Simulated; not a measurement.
# Li on a Zn site in ZnS

All numbers are calculated (PBE, collinear spin where a state has unpaired electrons to hold, no spin-orbit coupling; PAW set soft_2, 420 eV, k-mesh 2×2×2 shifted by half a step), not measured.

The relaxed host crystal (Kohn–Sham gap 2.02 eV over the whole zone):

```
CELL_PARAMETERS angstrom
0.00000 2.72118 2.72118
2.72118 0.00000 2.72118
2.72118 2.72118 0.00000
ATOMIC_POSITIONS crystal
Zn 0.00000 0.00000 0.00000
S 0.25000 0.25000 0.25000
```

Supercell of 32 atoms, rows of the matrix [[1,1,1],[1,-3,1],[1,1,-3]] times the cell vectors; Li on a Zn site at (0.000, 0.000, 0.000) in fractions of the cell above. Atoms are relaxed at the host's cell; charged cells sit in a uniform background.

The defect was relaxed in the charges 0, -1. Distances from the Li atom (Å), by shell of the perfect crystal:

| shell | perfect crystal | state A | state B |
| --- | --- | --- | --- |
| 4 S | 2.36 | 2.38 | 2.40 |

| state | moment of the cell (μB) | moment on Li (μB) | gap of the cell on the mesh (eV) | carriers |
| --- | --- | --- | --- | --- |
| A | 0.00 | 0.00 | 3.59 | none in the bands |
| B | 1.00 | 0.01 | 0.00 | in a band of the host or near its edge |

On this mesh the host's own supercell has a gap of 3.59 eV.

Which state has which charge?

A has charge -1; B has charge 0.

At charge 0 a carrier lies in a band of the host or at its edge (levels aligned by the semicore states), so it isn't shown to be bound to the defect (semilocal functionals spread carriers too far and can miss a bound one), and no level is taken from that state.

No formation energy is given for the neutral state, since the neutral cell holds a carrier in a band.

No transition between neighbouring charges can be given. Lowest charge for a Fermi level at mid gap: -1, at the conduction band bottom: -1 (among the charges 0, -1). With the Fermi level at the valence band top the state -1 costs 0.64 eV, and -0.37 eV with the Fermi level at mid gap, which lies 1.01 eV above the valence band top; atoms are taken from and to the elements' standard states.

Relaxed cell at charge -1:

```
ZnS Li_Zn charge -1
1.0
     5.4424    5.4424    5.4424
    -5.4424    5.4424   -5.4424
    -5.4424   -5.4424    5.4424
Li Zn S
1 15 16
Direct
  0.5000 0.2500 0.2500
  0.5000 0.0041 0.5016
  0.7516 0.0041 0.2500
  0.5000 0.7500 0.7500
  0.7459 0.7476 0.4959
  0.0000 0.7500 0.2500
  0.5000 0.5016 0.0041
  0.7459 0.4959 0.7476
  0.9976 0.4959 0.4959
  0.2541 0.5016 0.2500
  0.7516 0.2500 0.0041
  0.0000 0.2500 0.7500
  0.2541 0.2500 0.5016
  0.0024 0.9984 0.9984
  0.2484 0.9984 0.7524
  0.2484 0.7524 0.9984
  0.2477 0.9977 0.9977
  0.2500 0.7510 0.2500
  0.5000 0.7510 0.0000
  0.2510 0.5000 0.5000
  0.5000 0.5023 0.2500
  0.7500 0.5000 0.0010
  0.2500 0.2500 0.7510
  0.5000 0.2500 0.5023
  0.7523 0.2500 0.2500
  0.0010 0.2500 0.0000
  0.5000 0.0000 0.7510
  0.7500 0.0010 0.5000
  0.0010 0.0000 0.2500
  0.7490 0.7490 0.7490
  0.9990 0.7490 0.4990
  0.9990 0.4990 0.7490
```

Caveats: semilocal functionals make gaps too small, which shifts levels too; small supercell, so energies and levels can be off by tenths of an eV; the atoms kept the symmetry of the start, so a distorted state could lie lower; the program doubts the potential alignment, as is usual in cells this small.

Cost: 6 of the runs behind this took 1.2 to 65 s of wall time each (median 7.6 s), on 8 threads of Arm Neoverse V1. Among them: PBE cell relaxation (2 atoms), 2.2 s; PBE phonon run, 7.3 s; PBE single point (32 atoms), 7.9 s; PBE relaxation (2 runs, 32 atoms), 29 to 65 s each. Launch command: `dft run input.yaml --threads 8 --pin off --max-ram 16384MiB --backend cpu --events-out ev --progress --plain --runs-dir out`. The times give a sense of scale, and aren't a controlled comparison. The machines were shared, so the times are rough. The program was a development build.
